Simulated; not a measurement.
# What hybrid functionals make of HgO

```cif
data_structure
_symmetry_space_group_name_H-M 'I4/mmm'
_symmetry_Int_Tables_number 139
_cell_length_a 3.3805
_cell_length_b 3.3805
_cell_length_c 5.6455
_cell_angle_alpha 90.000
_cell_angle_beta 90.000
_cell_angle_gamma 90.000
_cell_volume 64.51
loop_
_atom_site_label
_atom_site_type_symbol
_atom_site_symmetry_multiplicity
_atom_site_Wyckoff_symbol
_atom_site_fract_x
_atom_site_fract_y
_atom_site_fract_z
_atom_site_occupancy
Hg1 Hg 2 a 0.00000 0.00000 0.00000 1
O1 O 2 b 0.50000 0.50000 0.00000 1
```

All runs: unnamed code, plane waves and PAW, scalar-relativistic (no spin–orbit coupling), 8×8×8 k-mesh, Gaussian smearing of 0.05 eV, no spin polarisation. Semilocal reference PBE: gap zero (metallic on this mesh), pressure -4.2 GPa. The hybrids carry no U.

(1) How do gap and pressure depend on the exact exchange?

Answers

(1) 
```json
{"functional": "PBE0-type hybrid with an exact-exchange fraction of 0.4", "gap": "zero (metallic on this mesh)", "pressure (GPa)": "-11.9", "stress xx / yy / zz (GPa)": "-13.3 / -8.9 / -13.3", "cutoff (eV)": "420", "core-seconds": "190"}
{"functional": "PBE0-type hybrid with an exact-exchange fraction of 0.05", "gap": "zero (metallic on this mesh)", "pressure (GPa)": "-5.2", "stress xx / yy / zz (GPa)": "-5.3 / -5.0 / -5.4", "cutoff (eV)": "420", "core-seconds": "120"}
{"functional": "HSE06-type hybrid with an exact-exchange fraction of 0.4", "gap": "zero (metallic on this mesh)", "pressure (GPa)": "-11.6", "stress xx / yy / zz (GPa)": "-13.3 / -8.3 / -13.3", "cutoff (eV)": "420", "core-seconds": "140"}
{"functional": "HSE06-type hybrid with a screening parameter of 0.1 Å⁻¹", "gap": "zero (metallic on this mesh)", "pressure (GPa)": "-9.3", "stress xx / yy / zz (GPa)": "-10.6 / -6.9 / -10.4", "cutoff (eV)": "420", "core-seconds": "140"}
{"functional": "r2SCANh", "gap": "zero (metallic on this mesh)", "pressure (GPa)": "-10.0", "stress xx / yy / zz (GPa)": "-10.8 / -8.4 / -10.9", "cutoff (eV)": "500", "core-seconds": "570"}
{"functional": "r2SCAN0-type hybrid with an exact-exchange fraction of 0.15", "gap": "zero (metallic on this mesh)", "pressure (GPa)": "-10.6", "stress xx / yy / zz (GPa)": "-11.6 / -8.6 / -11.7", "cutoff (eV)": "500", "core-seconds": "200"}
{"functional": "Hartree-Fock", "gap": "5.21 eV", "pressure (GPa)": "-7.5", "stress xx / yy / zz (GPa)": "-8.7 / -5.0 / -8.8", "cutoff (eV)": "420", "core-seconds": "190"}
```

The reference has no gap; Hartree-Fock opens one, while PBE0-type hybrid with an exact-exchange fraction of 0.4, PBE0-type hybrid with an exact-exchange fraction of 0.05, HSE06-type hybrid with an exact-exchange fraction of 0.4, HSE06-type hybrid with a screening parameter of 0.1 Å⁻¹, r2SCANh, r2SCAN0-type hybrid with an exact-exchange fraction of 0.15 leave the cell metallic on this mesh. On shared hosts the hybrid runs at the reference's cutoff took roughly 31 to 50 times the core time of the semilocal one on the same mesh, with some more bands.

Caveats: at least one run has a pressure over 8 GPa or diagonal stresses over 5 GPa apart; core times come from shared hosts and scatter; exact exchange suits metals badly: it thins the states at the Fermi level; filled bands differ between k-points; functionals with much or all of the long-range exchange (Hartree–Fock, LC-wPBE, CAM-B3LYP) overshoot the gaps of most solids, bar the widest; gaps are read on a coarse mesh; stress loosely converged; the mesh of this hybrid run is coarse for a metal.

Hardware used for the timed runs behind this: 4 threads of Arm Neoverse V1. The machines were shared, and the program was a development build.
